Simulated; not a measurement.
## Density of states of MnB2

```
Mn B
1.0
     3.00500    0.00000    0.00000
    -1.50250    2.60241    0.00000
     0.00000    0.00000    3.03800
Mn B
1 2
Direct
  0.00000 0.00000 0.00000
  0.33333 0.66667 0.50000
  0.66667 0.33333 0.50000
```

Conventional cell: a = 3.005 Å, b = 3.005 Å, c = 3.038 Å, α = 90.00°, β = 90.00°, γ = 120.00°. Around Mn (atom 1) lie 12 B at 2.31 Å. B (atom 2) has 3 B at 1.73 Å as nearest neighbours.

The cell comes from COD entry 1510756, which wasn't checked; take it as a given geometry.

The magnetic state is the one reached from the start moments; no search over orders was made, so it needn't be the ground state.

The calculation used DFT, PBE, all-electron LAPW, scalar-relativistic.

Sampling and basis: a Γ-centred 13×13×11 k mesh, Fermi–Dirac smearing of 0.05 eV, basis error target 1 meV/atom, spin-polarised from start moments Mn1 4 μB, ending with a cell moment of 1.91 μB.

Task: Which of the resolved shells contributes most within 0.3 eV of the Fermi level?

Result: Mn 3d, with 75 % of all states there; B 2p follows with 22 %.

Task: Where is the centre of the filled Mn 3d states between -14 eV and the top of the filled states?

Result: -2.82 eV from the Fermi level.

Task: Tabulate the density of states.

Result: States per eV and cell, averaged over 0.6 eV, from -9.4 to 6.0 eV, with energies (bin centres) from the Fermi level; empty bins are left out. The partial columns, the largest 4 alone, are projections on Löwdin-orthogonalised atomic shells (those that the program's projection atoms carry: the occupied ones and, for some elements, an empty d or f shell; other empty shells have no column), summed over atoms of an element and both spins. Weights on diffuse s and p shells depend on that basis and aren't pure angular character.
```csv
E (eV),spin-up,spin-down,Mn 3d,B 2p,B 2s,Mn 4s
-9.2,0.19,0.18,0.04,0.21,0.11,0.01
-8.6,0.33,0.31,0.08,0.38,0.16,0.01
-8.0,0.31,0.30,0.08,0.38,0.12,0.02
-7.4,0.36,0.31,0.10,0.44,0.10,0.02
-6.8,0.40,0.39,0.13,0.54,0.09,0.02
-6.2,0.52,0.42,0.19,0.65,0.07,0.02
-5.6,0.66,0.53,0.29,0.80,0.06,0.02
-5.0,0.81,0.68,0.44,0.98,0.04,0.02
-4.4,1.16,0.69,0.74,1.07,0.02,0.01
-3.8,0.95,0.81,0.94,0.78,0.01,0.01
-3.2,0.66,0.68,0.84,0.47,0.00,0.00
-2.6,0.30,0.44,0.54,0.18,0.01,0.00
-2.0,0.72,0.53,1.07,0.15,0.01,0.00
-1.4,1.75,0.36,1.90,0.18,0.01,0.00
-0.8,1.14,0.35,1.26,0.20,0.01,0.00
-0.2,0.51,0.64,0.91,0.21,0.02,0.00
0.4,0.89,0.70,1.13,0.39,0.06,0.00
1.0,0.76,2.31,2.50,0.44,0.09,0.01
1.6,0.39,1.23,1.14,0.38,0.08,0.01
2.2,0.31,0.79,0.66,0.32,0.07,0.04
2.8,0.30,0.34,0.28,0.27,0.04,0.04
3.4,0.27,0.38,0.22,0.33,0.02,0.05
4.0,0.23,0.32,0.17,0.31,0.02,0.03
4.6,0.25,0.29,0.13,0.34,0.02,0.02
5.2,0.28,0.33,0.11,0.40,0.03,0.04
5.8,0.43,0.36,0.07,0.46,0.13,0.06
```

Cost: the run behind this (3 atoms in its input) took 87 s of wall time on one thread (processor not recorded). The program was a development build.
